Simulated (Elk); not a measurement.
RbBr: eigenvalues along the path

```
Rb Br
1.0
     0.00000    3.42750    3.42750
     3.42750    0.00000    3.42750
     3.42750    3.42750    0.00000
Rb Br
1 1
Cartesian
  0.0000 0.0000 0.0000
  3.4275 3.4275 3.4275
```

Atom numbers follow the list: Rb1, Br2.

The cell is COD entry 1010048, as deposited and not checked against the literature; nothing was relaxed. It is an old determination, and later ones may differ.

Level of theory: Elk 11.2.3 with local patches, DFT, TB-mBJ exchange potential with LDA correlation, all-electron APW+lo, Dirac cores, scalar-relativistic bands with second-variational spin-orbit coupling.

The runs use a Γ-centred 7×7×7 k mesh, Fermi–Dirac smearing of 0.0136 eV, R·Kmax = 8 on the mean sphere radius, lmax = 10, no spin polarisation; local orbitals for empty d or f shells were added to the species files; no run of a second program bears this one out, and levels, gaps and moments can depend on Elk's basis and start; second-variational spin–orbit splittings of p shells run somewhat low.

Path points, in fractions of the reciprocal vectors: Γ (0.000, 0.000, 0.000), X (0.500, 0.000, 0.500), U (0.625, 0.250, 0.625), K (0.375, 0.375, 0.750), L (0.500, 0.500, 0.500), W (0.500, 0.250, 0.750). Levels in eV from the valence-band top, one of each degenerate spinor pair; bands 13 to 37, counted from the lowest band of the run. The gap is 6.69 eV, direct at Γ.

```
# k(1/Å) point b13 b15 b17 b19 b21 b23 b25 b27 b29 b31 b33 b35 b37
0.000 Γ -12.04 -9.32 -8.51 -8.51 -0.43 0.00 0.00 6.69 8.64 8.64 8.66 8.95 8.95
0.183 - -12.05 -9.32 -8.52 -8.50 -0.48 -0.09 -0.02 6.94 8.47 8.87 8.89 9.01 9.27
0.367 - -12.05 -9.32 -8.53 -8.50 -0.62 -0.21 -0.05 7.49 8.09 9.18 9.54 9.57 10.18
0.550 - -12.04 -9.34 -8.55 -8.53 -0.68 -0.27 -0.09 7.71 8.08 9.42 10.52 10.56 11.21
0.733 - -12.01 -9.37 -8.59 -8.56 -0.64 -0.27 -0.11 7.46 8.62 9.64 10.71 11.42 11.46
0.917 X -12.00 -9.38 -8.62 -8.57 -0.60 -0.26 -0.11 7.37 8.86 9.73 10.27 11.52 11.64
1.025 - -12.00 -9.38 -8.61 -8.56 -0.61 -0.27 -0.14 7.45 8.97 9.81 10.22 11.02 11.59
1.133 - -12.01 -9.37 -8.60 -8.55 -0.63 -0.30 -0.19 7.69 9.29 10.06 10.10 10.47 11.40
1.241 U -12.03 -9.36 -8.59 -8.53 -0.67 -0.33 -0.24 8.07 9.79 9.91 9.96 10.47 11.09
1.381 - -12.03 -9.35 -8.59 -8.52 -0.69 -0.34 -0.25 8.35 9.45 9.83 9.90 10.98 11.24
1.521 - -12.04 -9.35 -8.59 -8.52 -0.71 -0.35 -0.26 8.79 8.88 9.80 9.87 11.43 11.76
1.662 - -12.03 -9.35 -8.59 -8.52 -0.69 -0.34 -0.25 8.35 9.45 9.83 9.90 10.98 11.24
1.802 K -12.03 -9.36 -8.59 -8.53 -0.67 -0.33 -0.24 8.07 9.79 9.91 9.96 10.47 11.09
1.996 - -12.05 -9.33 -8.56 -8.50 -0.76 -0.39 -0.25 8.78 9.21 9.63 10.37 10.83 11.48
2.191 - -12.07 -9.31 -8.54 -8.48 -0.76 -0.37 -0.19 8.45 8.75 9.67 9.95 10.57 11.14
2.385 - -12.06 -9.31 -8.52 -8.49 -0.64 -0.26 -0.11 7.69 8.57 9.11 9.49 9.67 10.02
2.580 - -12.05 -9.32 -8.52 -8.51 -0.49 -0.09 -0.03 6.99 8.60 8.76 8.91 9.09 9.23
2.774 Γ -12.04 -9.32 -8.51 -8.51 -0.43 0.00 0.00 6.69 8.64 8.64 8.66 8.95 8.95
2.933 - -12.05 -9.32 -8.51 -8.51 -0.47 -0.06 -0.03 6.89 8.64 8.75 8.76 9.09 9.09
3.092 - -12.06 -9.31 -8.51 -8.50 -0.58 -0.20 -0.10 7.44 8.68 9.08 9.09 9.49 9.51
3.250 - -12.07 -9.30 -8.51 -8.48 -0.72 -0.33 -0.19 8.14 8.89 9.59 9.60 10.12 10.15
3.409 - -12.09 -9.30 -8.52 -8.47 -0.85 -0.42 -0.26 8.65 9.29 10.24 10.25 10.84 10.88
3.568 L -12.09 -9.29 -8.52 -8.47 -0.89 -0.46 -0.28 8.84 9.50 10.68 10.69 11.36 11.40
3.730 - -12.08 -9.30 -8.52 -8.48 -0.86 -0.44 -0.28 8.84 9.40 10.52 10.62 11.11 11.54
3.892 - -12.06 -9.33 -8.55 -8.50 -0.78 -0.40 -0.27 8.82 9.13 10.19 10.25 11.06 11.69
4.054 - -12.04 -9.35 -8.59 -8.52 -0.71 -0.35 -0.26 8.79 8.88 9.80 9.87 11.43 11.76
4.216 W -12.03 -9.36 -8.60 -8.52 -0.68 -0.31 -0.26 8.77 8.79 9.64 9.75 11.69 11.76
4.369 - -12.02 -9.37 -8.60 -8.53 -0.65 -0.31 -0.22 8.02 9.39 9.72 9.97 10.66 11.68
4.522 - -12.01 -9.38 -8.61 -8.56 -0.61 -0.28 -0.15 7.53 9.05 9.92 10.18 10.71 11.66
4.674 X -12.00 -9.38 -8.62 -8.57 -0.60 -0.26 -0.11 7.37 8.86 9.73 10.27 11.52 11.64
```

Run time: the Elk run behind this (2 atoms in its input) took 2.1 min (wall time) on one thread of Arm Neoverse V2. Launch command: `OMP_NUM_THREADS=1 elk`. The host was shared with other jobs, which can slow a run.
